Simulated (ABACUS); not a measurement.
# GaSb: equation of state with PBE

Crystal: GaSb.

```xyz
2
Lattice="0.0000 3.0590 3.0590 3.0590 0.0000 3.0590 3.0590 3.0590 0.0000" Properties=species:S:1:pos:R:3 pbc="T T T"
Sb    4.5885    4.5885    4.5885
Ga    0.0000    0.0000    0.0000
```

```yaml
Program: ABACUS 3.10.1
Task: equation of state
Functional: PBE
Potentials_or_basis: PseudoDojo NC SR 0.5 PBE stringent
Cutoff: 1551 eV
Density_cutoff: 6204 eV
Basis: TZDP LCAO (the cutoffs set its grid)
k_mesh: 7 × 7 × 7
Occupations: fermi-dirac, width 0.05 eV
Spin: no spin polarisation
Orbital_files: Sb Sb_confined-atom_8au_4s4p3d1f.orb, Ga Ga_confined-atom_8au_4s4p3d1f.orb
Radial_cutoff_of_the_potentials_pseudo_rcut: 10 bohr
SCF_threshold_on_the_density: 1e-07
Max_SCF_steps: 100
Eigensolver: genelpa
Mixing: broyden
Mixing_share: 0.7
Symmetry_key: 1
Bands: 27
```

* Equilibrium volume: 30.29 Å³/atom (rough: see the caveat)
* Bulk modulus: 41 GPa (rough)

Energy against volume, from the lowest point:
| volume (Å³/atom) | energy (meV/atom) |
| --- | --- |
| 26.907 | 60.82 |
| 28.052 | 24.62 |
| 29.197 | 5.43 |
| 30.342 | 0.00 |

All runs of the series together: 59 s on 4 threads of Intel(R) Xeon(R) 6975P-C (Granite Rapids), with other jobs on the host.

Caveat: the atomic orbitals were generated for these runs and aren't a published set; the minimum lies near or beyond the end of the volumes run; the basis of atomic orbitals isn't converged, which shifts pressures, moduli and gaps. Spin-orbit coupling is left out, which matters for the levels of Sb.
